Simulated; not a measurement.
**One geometry of Ta2Si, one setting changed: functional**

Method: plane-wave DFT with PAW. The atoms stay where they are, in a cell that isn't relaxed at these levels; pressure is positive in compression. Spin–orbit coupling is left out, which matters for the gaps of heavy elements.

```xyz
6
Lattice="-3.0878 3.0878 2.5236 3.0878 -3.0878 2.5236 3.0878 3.0878 -2.5236" Properties=species:S:1:pos:R:3 pbc="T T T"
Ta    2.0775    1.0103    2.5236
Ta   -1.0103    2.0775    2.5236
Ta    1.0103    2.0775    0.0000
Ta    4.0980    1.0103    0.0000
Si    0.0000    0.0000    1.2618
Si    0.0000    0.0000    3.7855
```

- occupation rule: Gaussian smearing, 0.1 eV
- spin treatment: unpolarised

```
functional mesh cutoff (eV) gap on mesh (eV) P (GPa) largest force (eV/Å)
       PBE  10×10×10          420             metal      2.8                 0.073
    r2SCAN  10×10×10          500             metal     -0.5                 0.000
```

What do the runs give for LDA, PBEsol?

They give:

| functional | mesh | cutoff (eV) | gap on mesh (eV) | P (GPa) | largest force (eV/Å) |
| --- | --- | --- | --- | --- | --- |
| LDA | 10×10×10 | 420 | metal | -7.6 | 0.037 |
| PBEsol | 10×10×10 | 420 | metal | -3.1 | 0.060 |

Wall-clock times with 6 atoms in the input: PBEsol single point, 7.9 s; LDA single point, 8.1 s; r2SCAN single point, 16 s; PBE single point, 44 s. They ran on one thread of Arm Neoverse N1 or Intel Xeon 6975P-C (Granite Rapids). Each time covers all that its run computed. The hosts were shared, and the program was a development build.
